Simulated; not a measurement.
CHF3 in its lowest state found on the top face of a (111) slab of TiC (Fm-3m (No. 225)), 6 planes, outer planes Ti (top) and C (bottom); 1 a cell of 31.89 Å², its atoms last:

```xyz
29
Lattice="6.0686 0.0000 0.0000 -3.0343 5.2556 0.0000 0.0000 0.0000 26.0926" Properties=species:S:1:pos:R:3 pbc="T T T"
C     0.0000    1.7519    8.0000
C    -1.5172    4.3797    8.0000
C     3.0343    1.7519    8.0000
C     1.5172    4.3797    8.0000
Ti    1.5172    0.8759    9.2388
Ti    0.0000    3.5037    9.2388
Ti    4.5515    0.8759    9.2388
Ti    3.0343    3.5037    9.2388
C     1.5172    2.6278   10.4775
C     3.0343    0.0000   10.4775
C    -1.5172    2.6278   10.4775
C     0.0000    0.0000   10.4775
Ti    3.0386    1.7541   11.6975
Ti    1.5172    4.3801   11.6940
Ti   -0.0041    1.7542   11.6975
Ti   -1.5171    4.3745   11.7039
C     3.0382    3.5025   13.0639
C     4.5519    0.8764   13.0230
C    -0.0037    3.5022   13.0671
C     1.5172    0.8749   13.0167
Ti   -1.5180    2.6050   14.1486
Ti   -0.0061    0.0162   14.0713
Ti    1.5185    2.6119   14.0824
Ti    3.0408    0.0176   14.0724
F    -1.4956    2.9676   16.5393
C    -1.4638    1.9922   17.5484
F    -2.5305    2.2060   18.3240
F    -0.3473    2.2008   18.2522
H    -1.4812    1.0023   17.0657
```

Theory: DFT PBE+D3(BJ), scalar-relativistic, plane waves, PAW. Settings: cutoff 420 eV, Γ-centred mesh 4×4×1 on the computed 29-atom cell, Gaussian smearing of 0.10 eV; no spin polarisation. A dipole correction removes the field between periodic images along c.

The clean top face has a work function of 4.56 eV. Adsorption changes the slab's dipole along +c by Δp = +0.0962 e·Å a cell (+0.46 D an adsorbate).

Question: What change of work function does the Helmholtz equation give?

Answer: A sheet of dipoles makes a step in an electron's potential energy of −e·Δp/(ε0·A), and e/ε0 = 180.95 eV·Å for Δp in e·Å: −180.95 × (0.0962)/31.89 = -0.55 eV. This is the change of φ(top) − φ(bottom). If the bottom face is unmoved, φ(top) becomes 4.01 eV.

Question: How does that compare with the calculation?

Answer: φ(top) changes by -0.54 eV and φ(bottom) by 0.00 eV, so their difference changes by -0.54 eV. The bottom face hardly moves.

Question: What does the sign say about the electrons?

Answer: The change of dipole points out of the surface, so the work function falls. The molecule's own dipole can set this sign. Δp also holds the adsorbate's own dipole and the moves of the surface atoms, so it isn't a charge transfer alone.

Spin polarisation was left out, and a magnetic state may lie lower.

Wall time of the runs, where recorded: PBE+D3(BJ) cell relaxation (2 atoms), 3.3 s; PBE+D3(BJ) single point (3 runs, 5 to 29 atoms), 1.5 to 14 s each; PBE+D3(BJ) relaxation (4 runs, 5 to 29 atoms), 15 s to 9.4 min each. They ran on 4 threads of various AMD EPYC, Arm Neoverse and Intel Xeon processors. Launch command of the longest: `dft run input.yaml --threads 4 --pin off --max-ram 10240MiB --backend cpu --events-out ev --progress --plain --runs-dir out`. The times give a sense of scale, and aren't a controlled comparison. The hosts were shared with other jobs. The program was a development build.
